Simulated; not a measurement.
TaTi:

```xyz
2
Lattice="1.6329 -2.2975 0.0000 1.6329 2.2975 0.0000 0.0000 0.0000 4.6841" Properties=species:S:1:pos:R:3 pbc="T T T"
Ta    0.0000    0.0000    0.0000
Ti    1.6329    0.0000    2.3421
```

The cell comes from a database or a generator and needn't be the stable form of this composition.

Program: an electronic-structure code. Alike in all runs: task band structure; potentials or basis all-electron LAPW, scalar-relativistic; no spin polarisation; cell as given; k mesh 10 × 10 × 6; cutoff (eV) 272; smearing fermi-dirac 0.05 eV; basis error allowed 0.001 eV/atom.

Task: Order these runs on this cell by their pressure, lowest first.
A. level r2SCAN
B. level PBEsol
C. level LDA

Result: C (-9.2 GPa), B (-4.4 GPa), A (-0.1 GPa).

Run times: 3 timed runs behind this (inputs of 2 atoms) took 44 to 48 s of wall time each, on one thread of Arm Neoverse V2. The hosts were shared with other jobs. The program was a development build.
